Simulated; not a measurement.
LiMnSe2 (P3m1); no U.

```
CELL_PARAMETERS angstrom
3.99342 0.00000 0.00000
-1.99671 3.45840 0.00000
0.00000 0.00000 6.57119
ATOMIC_POSITIONS crystal
Li 0.00000 0.00000 0.82270
Mn 0.33333 0.66667 0.34165
Se 0.33333 0.66667 0.99060
Se 0.66667 0.33333 0.49326
```

Geometry: a structure from the Materials Project; nothing is relaxed.

Settings: PBE, 7×7×4 k mesh, Fermi–Dirac smearing of 0.03 eV. LAPW is all-electron LAPW. Site moments are integrated in spheres about the atoms. Start moments (μB): Mn2 4.

Iteration by iteration:

```csv
iteration,Harris–Foulkes energy less the last (meV),density residual (eV),M (μB),∫|m| (μB)
1,-317.411,1.9e+00,4.0000,4.2714
2,-78.252,7.3e-01,4.0000,4.2557
3,19.354,6.6e-02,4.0000,4.3321
4,2.932,5.8e-03,4.0000,4.3644
5,1.131,2.2e-03,4.0000,4.3629
6,0.766,1.1e-03,4.0000,4.3665
7,0.052,4.0e-05,4.0000,4.3652
8,0.004,6.0e-06,4.0000,4.3652
9,0.006,1.8e-06,4.0000,4.3647
10,0.001,4.0e-07,4.0000,4.3647
11,0.000,3.8e-08,4.0000,4.3648
12,0.000,4.8e-09,4.0000,4.3648
```

Site moments (μB): Li1 0.01, Mn2 3.75, Se3 -0.10, Se4 -0.04. Cell moment 4.00 μB.

The magnetic state is the one that this cell and start allow. It needn't be the compound's measured order, which may need a larger cell or be absent.

The run behind this (4 atoms in its input) took 80 s of wall time on 2 threads of Arm Neoverse V2, with a peak memory of 0.71 GiB. Launch command: `dft run input.yaml --threads 2 --pin off --max-ram 6144MiB --backend cpu --events-out ev --progress --plain --runs-dir out`. The host was shared, so the time is rough. The program was a development build.
